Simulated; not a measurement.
## Compressing MgCd

Computed with DFT PBEsol, scalar-relativistic, plane waves, PAW. Settings: 420 eV cutoff, 12×12×12 k-mesh, Gaussian smearing of 0.10 eV, no spin polarisation.

Starting point, cell and atoms relaxed:

```xyz
2
Lattice="3.4521 0.0000 0.0000 0.0000 3.4521 0.0000 0.0000 0.0000 3.4521" Properties=species:S:1:pos:R:3 pbc="T T T"
Mg    1.7261    1.7261    1.7261
Cd    0.0000    0.0000    0.0000
```

Cell and atoms are relaxed at each pressure within the symmetry of the start, at zero temperature, so transitions that lower the symmetry aren't seen. The k-mesh given is that at zero pressure and may differ at others. a, b and c are the lengths of the cell vectors above.

| P (GPa) | V (Å³/atom) | V/V0 | a (Å) | b (Å) | c (Å) |
| --- | --- | --- | --- | --- | --- |
| -1 | 21.03 | 1.022 | 3.478 | 3.478 | 3.478 |
| 0 | 20.57 | 1.000 | 3.452 | 3.452 | 3.452 |
| 1 | 20.16 | 0.980 | 3.429 | 3.429 | 3.429 |
| 4 | 19.21 | 0.934 | 3.374 | 3.374 | 3.374 |
| 12 | 17.46 | 0.849 | 3.268 | 3.268 | 3.268 |
| 25 | 15.73 | 0.765 | 3.157 | 3.157 | 3.157 |
| 50 | 13.81 | 0.671 | 3.023 | 3.023 | 3.023 |
| 90 | 12.11 | 0.589 | 2.893 | 2.893 | 2.893 |

Question: What bulk modulus and pressure derivative fit these points?

Answer: A third-order Birch–Murnaghan fit gives B0 = 50 GPa and B0' = 4.5.

Timing: 8 of the runs behind this (inputs of 2 atoms) needed 4.9 to 23 s of wall time each (median 13 s), on 1 to 2 threads (processor not recorded). For example: PBEsol cell relaxation, 4.9 s on 2 threads. Launch command of the longest: `dft run input.yaml --threads 1 --pin off --max-ram 1331MiB --backend cpu --events-out ev --progress --plain --runs-dir out`. The program was a development build.
